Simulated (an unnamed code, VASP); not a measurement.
# Cross-check of Si54CN71 (C_N) between VASP and the unnamed code

Aim: how closely do two programs agree when they are given the same cell, functional and k mesh? The cell is taken from a series of runs on this material, whose earlier steps may have relaxed, scaled, displaced or heated it; both programs get it as it stands.

Program: the unnamed code. Level of theory: plane waves, with VASP 6.6.1 beside it; PBEsol. Results are calculated unless marked as measured.

### Step 1. Starting point

The cell holds 126 atoms: 54 Si, 71 N and 1 C. Its edges and angles: a = 13.206 Å, b = 13.206 Å, c = 8.731 Å, α = 90.0°, β = 90.0°, γ = 120.0°. It derives from Si3N4 (Si3N4 (P6_3/m)). Nearest the centre at fractional (0.576, 0.453, 0.583): C126 at 0.03 Å, Si35 at 1.79 Å, Si53 at 1.79 Å, Si32 at 1.82 Å, N80 at 2.83 Å, N99 at 2.84 Å, N122 at 2.84 Å, N92 at 2.85 Å.

### Step 2. The unnamed code: single point, PBEsol

The unnamed code runs on its PAW soft_1 files.

A single point takes one fixed geometry, so differences don't come from the geometry; what else differs is listed under the comparison.

input.yaml reads:

```yaml
crystal:
  checkpoint: "../q0_M1.relax.run"
  host: checkpoint
basis:
  ecutwfc: 420
  xc_grid: 2
hamiltonian:
  xc: pbesol
  pseudopotentials: { kind: paw, paw: { folder: soft_1 }, xc_functional: pbe }
kpoints:
  mp_grid: { grid: [2, 2, 2], shift: [0.5, 0.5, 0.5] }
magnetization:
  spin_polarized: true
  initial_magnetization: 1
  spin_locking: { lock_magnetization: hard }
scf:
  occupations: { method: fermi_dirac, width: 0.01 }
  max_iter: 60
output:
  forces: true
  eigenvalues: true
  charged_corrections:
    epsilon: [4.29, 4.29, 4.37]
    static_epsilon: [8.29, 8.29, 8.25]
    defect_position: [0.576408, 0.453208, 0.583333]
  eigenstates: { localisation: true }
  populations: true
  efg: {}
  band_densities: [{ bands: [v1, v1] }, { bands: [c1, c1] }]
  write_density: true
  write_potential: true
  volumetric_format: npy
checkpoint:
  read: "../q0_M1.relax.run"
  write: "../q0_M1.point.run"
  compress: false
  write_wavefunctions: false
  write_every: 100000
```

On the command line:

```sh
dft run input.yaml --threads 8 --pin off --max-ram 22609MiB --backend cpu --events-out ev --progress --plain --runs-dir out
```

Numbers of over 12 decimals in the logs are rounded to 6 here.

The log of the run:

```text
crystal.checkpoint: the structure is that of <dir>, a `relax` run, at its step 6: its result, under pbesol at a charge of 0 e; 126 atoms read, 0 with a starting moment; crystal.structure_sha256 for this input is
Engine: dft, aarch64-unknown-linux-gnu
Pseudopotentials: kind: paw
Pseudopotential: Si, paw, valence charge 4, recommended cutoff 420 eV (normal), soft_1/Si.paw
Pseudopotential: N, paw, valence charge 5, recommended cutoff 420 eV (normal), soft_1/N.paw
Pseudopotential: C, paw, valence charge 4, recommended cutoff 420 eV (normal), soft_1/C.paw
Functional definition: PBEsol
  exchange = pbesol_x
  correlation = pbesol_c
Crystal: 126 atoms, lattice volume = 1318.628 Å³
Basis set: ecut = 420 eV, 25805 PW (Γ), exchange–correlation on 180×180×120 points (8 copies of the dense FFT grid, shifted against one another)
Bands: 414, of which v1, the nominal top of the filled ones, is band 288 counted from 1 (287 counted from 0)
Symmetry: 1 space group operations
Space group: P1 (ITA 1), of the structure as read, at distance tolerance 1.1e-4 Å
Magnetic group: BNS 1.1 (UNI 1), of the structure as read, at distance tolerance 1.1e-4 Å
k-points: 4 of 8 (time reversal used)
Non-local potential: Si, projectors of the file, l = 0: 2, l = 1: 2, l = 2: 1
Non-local potential: N, projectors of the file, l = 0: 2, l = 1: 2, l = 2: 1
Non-local potential: C, projectors of the file, l = 0: 2, l = 1: 2, l = 2: 1
PAW form: soft (Blöchl's): semilocal exchange-correlation on the pseudo side does not see the compensation charge
PAW frozen core: Si, regenerated for the run's functional, and the local potential with it (the file was generated under x = pbe(κ = 0.804, μ = 0.219515), c = pbe(β = 0.066725))
PAW frozen core: N, regenerated for the run's functional, and the local potential with it (the file was generated under x = pbe(κ = 0.804, μ = 0.219515), c = pbe(β = 0.066725))
PAW frozen core: C, regenerated for the run's functional, and the local potential with it (the file was generated under x = pbe(κ = 0.804, μ = 0.219515), c = pbe(β = 0.066725))
PAW one-centre angular grid: Si, 110 points (default); XC on 64 Gauss nodes
PAW one-centre angular grid: N, 110 points (default); XC on 64 Gauss nodes
PAW one-centre angular grid: C, 110 points (default); XC on 64 Gauss nodes
Initial density: read from a saved state, or passed on in memory by an earlier SCF of this step, an earlier step, the calling program or the single point that the run made first
Starting moments: Σ|m| = 1 μB on 126 of 126 sites; this step starts from the density that it was given
Initial wavefunctions: pseudopotential atomic-orbital guess — the wavefunctions supplied were not used: k-point sampling differs
Functional: x = pbesol(κ = 0.804, μ = 0.123457), c = pbesol(β = 0.046)
iter 1 solved again at ethr=6.38e-8 eV; its pass at ethr=3.10e-3 eV (dr2=3.67e-4 eV) is discarded
SCF iter   1: F=—  HF=-60828.783824 eV  |F-HF|=—  |Δ(HF+E_count)|=         —  Δρ=6.13e-5 (↑1.41e-5 ↓6.13e-5)  dr2=1.32e-4  dr2_m=1.11e-5  M=1.000 μB ∫|m|=1.073 μB  β_m=0.30  ethr=6.38e-8  ⟨swp⟩=8.5  Hψ=30515  notcnv=0  defer=4
preconditioner: auto → Resta (q_TF=auto, 2.376 Å⁻¹)  ε∞=4.0  [insulator: Δε(μ)=0.937 eV  Ē_g=14.142 eV  σ=0.010 eV  W_gap=1.00  n_scr=282 (ndim 8)  ℏωp=24.5 eV  f_vac=0.035  D(μ)=0.00/eV (n_scr^D=0)  ε∞_Penn≈4.0]
spin=Collinear: Resta preconditioning applied to the charge; magnetization (m = ρ↑ − ρ↓) channel mixes plain (no charge-response kernel on spin).
SCF iter   2: F=—  HF=-60828.783804 eV  |F-HF|=—  |Δ(HF+E_count)|=   1.98e-5  Δρ=3.97e-5 (↑1.35e-5 ↓3.97e-5)  dr2=4.64e-5  dr2_m=6.05e-6  M=1.000 μB ∫|m|=1.073 μB  β_m=0.52  ethr=2.29e-8  ⟨swp⟩=2.4  Hψ=5005  notcnv=0  defer=1
SCF iter   3: F=—  HF=-60828.783315 eV  |F-HF|=—  |Δ(HF+E_count)|=   4.89e-4  Δρ=1.03e-5 (↑8.84e-6 ↓1.03e-5)  dr2=2.93e-6  dr2_m=6.31e-7  M=1.000 μB ∫|m|=1.073 μB  β_m=0.66  ethr=8.07e-9  ⟨swp⟩=2.2  Hψ=5169  notcnv=0
SCF iter   4: F=—  HF=-60828.783315 eV  |F-HF|=—  |Δ(HF+E_count)|=   1.17e-7  Δρ=2.19e-6 (↑2.19e-6 ↓1.63e-6)  dr2=1.90e-7  dr2_m=6.20e-9  M=1.000 μB ∫|m|=1.073 μB  β_m=0.71  ethr=5.10e-10  ⟨swp⟩=2.5  Hψ=5051  notcnv=0
SCF iter   5: F=—  HF=-60828.783315 eV  |F-HF|=—  |Δ(HF+E_count)|=   3.00e-8  Δρ=8.79e-7 (↑7.34e-7 ↓8.79e-7)  dr2=3.27e-8  dr2_m=7.92e-10  M=1.000 μB ∫|m|=1.073 μB  β_m=0.76  ethr=1.74e-11  ⟨swp⟩=15.0  Hψ=22291  notcnv=0
SCF iter   6: F=-60828.783315 eV  HF=-60828.783315 eV  |F-HF|=3.99e-9  |Δ(HF+E_count)|=   1.64e-8  Δρ=2.79e-7 (↑2.31e-7 ↓2.79e-7)  dr2=3.78e-9  dr2_m=1.48e-10  M=1.000 μB ∫|m|=1.073 μB  ethr=5.69e-12  ⟨swp⟩=7.8  Hψ=16473  notcnv=0
SCF 1 converged in 6 iterations: F = -60828.783315 eV  dr2 = 3.78e-9
  greatest PAW one-centre occupation: 0.793 electrons in one spin orbital (limit 2), on the N atom at site 61 (counted from 0), in its partial waves of l = 0
SCF converged after 6 iterations
[...]
k-point 3 ↓: bands = [... 284 lower, 7.7237, 7.8882, 7.9892, 8.9344, 12.6562, 12.7712, 12.7831, 12.8482, ... 122 higher]
--- Löwdin populations: 126 sites ---
  site symbol       q [e]    m [muB]
     0     Si      2.6433    -0.0000
     1     Si      2.6452     0.0003
     2     Si      2.6445    -0.0000
     3     Si      2.6440     0.0000
     4     Si      2.6449     0.0001
     5     Si      2.6437    -0.0000
     6     Si      2.6447     0.0001
     7     Si      2.6440    -0.0001
     8     Si      2.6447    -0.0002
     9     Si      2.6441    -0.0002
    10     Si      2.6440    -0.0000
    11     Si      2.6446     0.0005
    12     Si      2.6436     0.0001
    13     Si      2.6404     0.0003
    14     Si      2.6438    -0.0001
    15     Si      2.6433     0.0000
    16     Si      2.6464    -0.0008
    17     Si      2.6438    -0.0000
    18      N      5.9103     0.0053
    19      N      5.9093     0.0006
    20      N      5.9107     0.0001
    21      N      5.9104     0.0009
    22      N      5.9105     0.0002
    23      N      5.9077     0.0031
[...]
118      N      5.9014     0.0005
   119      N      5.9019    -0.0000
   120      N      5.9014     0.0029
   121      N      5.9020     0.0002
   122      N      5.8924     0.0282
   123      N      5.9023     0.0003
   124      N      5.9025     0.0011
   125      N      5.9026     0.0004
  spilling = 0.014074 (of n_electrons = 575.000000)
--- Band densities, each state counted as filled ---
  window                                       electrons  max residual (eV)  cut levels
  bands: [v1, v1]                    1.000000 + 1.000000             4.4e-4           0
  bands: [c1, c1]                    1.000000 + 1.000000             1.8e-4           0
```

It took 5.1 min on 8 threads of Arm Neoverse V2, shared host; peak memory 16 GiB.

### Step 3. VASP: single point, PBEsol

The same cell, functional, mesh and smearing now go to VASP, with its own data sets.

Lines of VASP's logs that name or quote its potential files are left out.

INCAR reads:

```
SYSTEM = Si54CN71
PREC = Accurate
ENCUT = 520
EDIFF = 1E-06
NELM = 200
ISMEAR = -1
SIGMA = 0.01
LREAL = Auto
ALGO = Normal
GGA = PS
NBANDS = 384
ISPIN = 2
MAGMOM = 0 0 -0 0 0 -0 0 0 -0 -0 -0 0 0 0 0 0 -0 0 0 -0 0 -0 0 -0 -0 -0 0 0 0 -0 0 -0 0 0 -0 0 0 0 -0 -0 0 -0 -0 -0 0 -0 -0 0 0 0 0 0 -0 0 0 0 0 0 0 0 0 0 0 0 0 0 0 0 -0 0 0 -0 -0 0 0 0 0 0 0 0.01 -0 0 0 0.01 0 0 0 0 0.02 0 0 0.02 0 0 0 -0 0 0 0.02 0 0 0 0 0 0 0 0.01 0 0 0 0 0.02 0 0 0.02 0 0 0 -0 0 0 0.02 0 0 0 0.35
LORBIT = 11
LWAVE = .FALSE.
LCHARG = .FALSE.
ISIF = 2
ISYM = 0
NUPDOWN = 1
LASPH = .TRUE.
GGA_COMPAT = .FALSE.
KPAR = 4
```

POSCAR reads:

```
Si54CN71
1.0
   11.4366858822      6.6029736727      0.0000000000
  -11.4366858822      6.6029736727      0.0000000000
    0.0000000000      0.0000000000      8.7307673276
Si N C
54 71 1
Direct
    0.0203004093      0.8071237164      0.2499241365
    0.3534954286      0.4731867744      0.2499637671
[... 9 atom lines left out ...]
    0.8616664890      0.5470689327      0.2494904842
[... 1 atom line left out ...]
    0.4546797244      0.3143210026      0.2501034739
[... 2 atom lines left out ...]
    0.6484583545      0.5273585782      0.0833957944
[... 2 atom lines left out ...]
    0.3527043738      0.4725077287      0.5834000773
    0.6862345584      0.1404706935      0.5833979145
[... 1 atom line left out ...]
    0.5468124851      0.6868439565      0.4164489077
    0.8798734818      0.3534556053      0.4168054838
[... 1 atom line left out ...]
    0.4728319321      0.1194554370      0.4163943843
    0.8079284823      0.7890802447      0.4163195528
    0.1903229397      0.2108758406      0.5834018860
[... 1 atom line left out ...]
    0.8603886902      0.5471614676      0.5833951251
[... 1 atom line left out ...]
    0.4469604516      0.3086226374      0.5834031189
[... 2 atom lines left out ...]
    0.6492844243      0.5296406006      0.4118306922
[... 2 atom lines left out ...]
    0.3534929092      0.4731842446      0.9168429150
[... 2 atom lines left out ...]
    0.5468057642      0.6868415685      0.7503225660
[... 2 atom lines left out ...]
    0.4728324156      0.1194581413      0.7503758919
    0.8079286354      0.7890828469      0.7504470217
[... 2 atom lines left out ...]
    0.8616591152      0.5470609873      0.9173125473
[... 1 atom line left out ...]
    0.4546816066      0.3143251430      0.9166878383
[... 2 atom lines left out ...]
    0.6492880259      0.5296486374      0.7549598053
[... 2 atom lines left out ...]
    0.3337661728      0.3333905451      0.2503123700
[... 3 atom lines left out ...]
    0.6675421665      0.6673138479      0.0833718178
[... 7 atom lines left out ...]
    0.4568265316      0.2432484921      0.0833930224
[... 6 atom lines left out ...]
    0.7882992110      0.5450698593      0.0834019637
[... 1 atom line left out ...]
    0.5774730726      0.4535545931      0.2474347268
[... 1 atom line left out ...]
    0.0004478332      0.6671322027      0.5834215189
    0.3289504095      0.3312443668      0.5834089132
[... 3 atom lines left out ...]
    0.6681276298      0.6694241024      0.4134111066
    0.2140656678      0.4576469481      0.5833982304
    0.5466690230      0.1231638138      0.5833875734
    0.8806691282      0.7908323549      0.5833870130
[... 1 atom line left out ...]
    0.4247256276      0.5464675366      0.4171120432
[... 2 atom lines left out ...]
    0.4535009919      0.2401800932      0.4156134407
[... 1 atom line left out ...]
    0.2100184675      0.0900113372      0.5833858227
    0.5437123553      0.7571723599      0.5833936737
    0.8767462947      0.4241891856      0.5833958315
[... 2 atom lines left out ...]
    0.7884738865      0.5453170052      0.4155459761
[... 3 atom lines left out ...]
    0.3337640662      0.3333900130      0.9165141311
[... 3 atom lines left out ...]
    0.6681230287      0.6694278087      0.7533240288
[... 4 atom lines left out ...]
    0.4247444524      0.5464499503      0.7496900015
[... 2 atom lines left out ...]
    0.4534844808      0.2401697385      0.7511782956
[... 6 atom lines left out ...]
    0.7884839498      0.5453416812      0.7512534925
[... 1 atom line left out ...]
    0.5774767863      0.4535555009      0.9193548271
[... 1 atom line left out ...]
    0.5741365650      0.4535260157      0.5833979390
```

KPOINTS reads:

```
Points of the shifted mesh
8
Reciprocal
 0.2500000000  0.2500000000  0.2500000000 1
 0.2500000000  0.2500000000  0.7500000000 1
 0.2500000000  0.7500000000  0.2500000000 1
 0.2500000000  0.7500000000  0.7500000000 1
 0.7500000000  0.2500000000  0.2500000000 1
 0.7500000000  0.2500000000  0.7500000000 1
 0.7500000000  0.7500000000  0.2500000000 1
 0.7500000000  0.7500000000  0.7500000000 1
```

PAW data sets: Si, N and C (PBE family, release 64).

On the command line:

```sh
mpirun -np 16 vasp_std
```

The log of the run:

```text
[banner, memory and clock lines left out]
running   16 mpi-ranks, on    1 nodes
[...]
|                                                                             |
|           W    W    AA    RRRRR   N    N  II  N    N   GGGG   !!!           |
|           W    W   A  A   R    R  NN   N  II  NN   N  G    G  !!!           |
|           W    W  A    A  R    R  N N  N  II  N N  N  G       !!!           |
|           W WW W  AAAAAA  RRRRR   N  N N  II  N  N N  G  GGG   !            |
|           WW  WW  A    A  R   R   N   NN  II  N   NN  G    G                |
|           W    W  A    A  R    R  N    N  II  N    N   GGGG   !!!           |
|                                                                             |
|     For optimal performance we recommend to set                             |
|       NCORE = 2 up to number-of-cores-per-socket                            |
|     NCORE specifies how many cores store one orbital (NPAR=cpu/NCORE).      |
|     This setting can greatly improve the performance of VASP for DFT.       |
[...]
|                                                                             |
|     You enforced a specific xc type in the INCAR file but a different       |
|     [... a line on the potential file left out ...]
|     I HOPE YOU KNOW WHAT YOU ARE DOING!                                     |
|                                                                             |

 LDA part: xc-table for (Slater+PW92), standard interpolation
 POSCAR, INCAR and KPOINTS ok, starting setup
[...]
entering main loop
       N       E                     dE             d eps       ncg     rms          rms(c)
DAV:   1     0.267821304748E+04    0.26782E+04   -0.28352E+05 12368   0.139E+03
DAV:   2    -0.955536994467E+03   -0.36338E+04   -0.34853E+04 15040   0.298E+02
DAV:   3    -0.121628030891E+04   -0.26074E+03   -0.25858E+03 14992   0.817E+01
DAV:   4    -0.122207509431E+04   -0.57948E+01   -0.57712E+01 15544   0.125E+01
[...]
DAV:  17    -0.108075239543E+04   -0.17600E-04   -0.16830E-05 14160   0.531E-03    0.341E-03
DAV:  18    -0.108075239699E+04   -0.15611E-05   -0.21184E-06 11576   0.213E-03    0.196E-03
DAV:  19    -0.108075239701E+04   -0.20664E-07   -0.30008E-07  9664   0.918E-04
   1 F= -.10807524E+04 E0= -.10807524E+04  d E =-.205255E-13  mag=     1.0000
```

From OUTCAR (step 3):

```text
 magnetization (x)
# of ion       s       p       d       tot
------------------------------------------
    1        0.000   0.000   0.000   0.000
    2       -0.000   0.000   0.000  -0.000
    3       -0.000  -0.000   0.000  -0.000
    4       -0.000  -0.000   0.000  -0.000
    5       -0.000  -0.000   0.000  -0.000
    6       -0.000  -0.000   0.000  -0.000
[...]
124       -0.000   0.000   0.000   0.000
  125        0.000   0.000   0.000   0.000
  126        0.016   0.324   0.000   0.340
--------------------------------------------------
tot          0.019   0.500   0.000   0.519
```

The run ends at a pressure of 0.94 GPa, with forces up to 0.041 eV/Å.

### Step 4. Comparison

Known differences besides the potentials themselves: VASP starts from the moments at which the unnamed code ended; the cutoff is 420 eV in the unnamed code and 520 eV in VASP (PREC = Accurate, projectors in real space); the unnamed code makes its cores anew for this functional, VASP keeps those of its PBE data sets; site moments are counted in spheres of each program's own size. Total energies have different zeros and are not compared.

Compared:

```tsv
quantity	unnamed code	VASP	difference
total moment, fixed by the input (μB)	1.00	1.00	0.00
moment on C126 (μB)	0.35	0.34	+0.01
```

The largest component of a force difference here is 8 meV/Å.

### Step 5. Summary of results

| Property | Result |
| --- | --- |
| difference in moment on C126 (single point, PBEsol) | 0.013 μB |

In words: The difference in moment on C126 is 0.013 μB (single point, PBEsol). How closely two codes agree says nothing of how well the functional describes the real material.

[Lines on the potential files, build, host, timing and source positions are cut from VASP's logs without a mark.]

[Logs are printed without paths, hosts, clocks, repeated set-up lines and the standing remarks that a program may print on its own settings, such as how far it seeks lower states.]

[Hosts, paths, dates, database ids (printed as entryN), source tags and the programs' standing remarks are cut or masked in the printed files.]

[VASP runs that did not converge can be left out without a line of their own.]
